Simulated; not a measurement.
Runs of the program on MnS. Symmetry: F-43m, No. 216, cubic system. Conventional cell: a = 4.947 Å, b = 4.947 Å, c = 4.947 Å, α = 90.00°, β = 90.00°, γ = 90.00°. Mn (site symmetry -43m) is surrounded by 4 S at 2.14 Å. Around S (site symmetry -43m) lie 4 Mn at 2.14 Å. The cell is a database's computed one.

```csv
task,level,U,cutoff (eV),basis error allowed,gap on the mesh (eV),pressure (GPa),moment (μB),V0 of scaled cells (Å³/atom),B0 (GPa)
density of states,PBEsol,-,344,0.001 eV/atom,none,-3.0,0.24,-,-
density of states,PBEsol+U,Mn d U = 4 eV,344,0.001 eV/atom,none,48.7,4.47,-,-
equation of state,PBEsol,-,-,0.001 eV/atom,-,-,-,14.82,151
equation of state,PBEsol,-,-,0.0005 eV/atom,-,-,-,14.82,151
band structure,LDA,-,344,0.001 eV/atom,-,-6.9,0.14,-,-
density of states,PBEsol+U,Mn d U = 2 eV,344,0.001 eV/atom,none,34.6,3.93,-,-
equation of state,LDA,-,-,0.001 eV/atom,-,-,-,(b),(a)
```

Alike in all rows: potentials or basis all-electron LAPW, scalar-relativistic; spin collinear, ferromagnetic start; cell as given; k mesh 9 × 9 × 9; smearing fermi-dirac 0.05 eV.

Q: Estimate the missing entries.

A: (a) 163; (b) 14.43.

Caveats: the moment fell far below its start of 4 μB, so a state of higher moment may lie lower in energy (some runs); semilocal functionals often make such compounds metallic where correlation or magnetic order opens a gap, which also shifts bond lengths (some runs); the magnetic state may not be the lowest (some runs); U is the effective U less J, on atomic orbitals that reach past the spheres (some runs); the pressure on the cell as given is tens of GPa (some runs); a cell with one magnetic atom can't hold antiferromagnetic order, which such compounds often take (some runs).

A k mesh can miss the band edges.

A gap of «none» marks a metal or a gap under the smearing width.

Not every run made on this cell is shown here.

Run times: 7 timed runs behind this (inputs of 2 atoms) needed 20 s to 3.1 min of wall time each (median 79 s), on 2 threads of AMD EPYC 7R43 (Zen 3) or Arm Neoverse V2. Of these: LDA band structure, 25 s; LDA equation of state, 1.9 min; PBEsol equation of state (2 runs), 2.2 to 3.1 min each. Each time covers all that its run computed. The hosts were shared, so the times are rough. The program was a development build.
